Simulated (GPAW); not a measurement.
ZnS (Wurtzite-2H):

```
Zn S
1.0
     3.81100    0.00000    0.00000
    -1.90550    3.30042    0.00000
     0.00000    0.00000    6.23400
Zn S
2 2
Direct
  0.66667 0.33333 0.50000
  0.33333 0.66667 0.00000
  0.66667 0.33333 0.88500
  0.33333 0.66667 0.38500
```

| Quantity | Value |
| --- | --- |
| Program | GPAW 26.7.0 |
| Task | relaxation of cell and atoms |
| Functional | LDA |
| Potentials or basis | the program's PAW data sets (release 1.2.1) made for this functional |
| Cutoff | 600 eV |
| Basis | pw |
| k mesh | 8 × 8 × 5 |
| Occupations | fermi-dirac, width 0.05 eV |
| Spin | no spin polarisation |

At the start: pressure -4.3 GPa; volume 19.60 Å³/atom.

Problem. How do energy, volume and symmetry change on relaxing?

Solution. Over 11 steps the energy falls by 20.6 meV/atom and the volume is 18.50 Å³/atom (-5.6 %); space group P6_3mc (No. 186, to 0.05 Å).

Step by step:
```
step  energy change (eV)  largest force (eV/Å)  pressure (GPa)  volume (Å³)
   1              0.0000                0.2899           -4.27        78.41
   2             -0.0159                0.2600           -3.93        77.97
   3             -0.0728                0.2327            0.36        73.73
   4             -0.0794                0.0479           -0.78        74.67
   5             -0.0803                0.0512           -0.55        74.46
   6             -0.0818                0.0185            0.06        73.93
   7             -0.0820                0.0051            0.11        73.89
   8             -0.0821                0.0183            0.08        73.91
   9             -0.0821                0.0242            0.05        73.94
  10             -0.0823                0.0271           -0.01        73.99
  11             -0.0824                0.0189           -0.04        74.00
```

Final structure:
```
Zn S
1.0
     3.73309    0.00000    0.00000
    -1.86654    3.23295    0.00000
     0.00000    0.00000    6.13186
Zn S
2 2
Direct
  0.66667 0.33333 0.50532
  0.33333 0.66667 0.00532
  0.66667 0.33333 0.87968
  0.33333 0.66667 0.37968
```

Caveat: the real-space grid changes only in steps as the cell moves.

The LDA cell relaxation behind this (4 atoms in its input) took 4.4 min on one thread of AMD EPYC 9R45 (Zen 5). The host was shared with other jobs.
